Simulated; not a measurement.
MgSiP2 (I-42d) from a database of computed structures, relaxed with r2SCAN in a plane-wave code: it is tetragonal, I-42d (No. 122); conventional cell a = 5.720 Å, c = 10.199 Å, 20.86 Å³ an atom. Mg has 4 P at 2.54 Å; Si has 4 P at 2.25 Å; P has 2 Si at 2.25 Å and 2 Mg at 2.54 Å. The primitive cell holds 8 atoms in 166.87 Å³. The values are computed, spin-unpolarised, and not measurements.

Computed values: PBE gives a gap of 1.35 eV and PBE0 (25 % exact exchange) 2.67 eV; one over PBE's mean ε∞ is 0.116. HSE06 (4×4×4) gives a least gap of 2.00 eV, direct.

(1) What is the density?

(2) Taking the gap as linear in the share of unscreened exchange, estimate the gap of the hybrid whose share is 1/ε∞.

(3) At what wavelength does absorption set in by HSE06, excitons left aside?

## Answers

(1) The cell holds 2 Mg, 2 Si, 4 P: M = 2×24.305 + 2×28.085 + 4×30.974 = 228.68 u in V = 166.87 Å³. ρ = 1.66054 × M/V = 1.66054 × 228.68/166.87 = 2.276 g/cm³, for the static r2SCAN lattice.

(2) The slope is (2.67 − 1.35)/0.25 = 5.28 eV per unit share, so E_g ≈ 1.35 + 5.28 × 0.116 = 1.96 eV. The run with that share gives 1.95 eV (4×4×4 mesh), -0.01 eV from the straight line.

(3) λ = 1239.84 eV nm/E: 620 nm for the least gap. The direct edge lies in the visible range.

The meshes of the hybrids are coarse, so their gaps aren't converged to the digits shown.

Time and hardware: 8 timed runs behind this (inputs of 8 atoms) took 6.8 s to 2.6 min of wall time each (median 41 s), on 2 threads of AMD EPYC 7R13 (Zen 3), plus one NVIDIA H100 GPU for 3 of the runs. The hosts were shared with other jobs. The program was a development build.
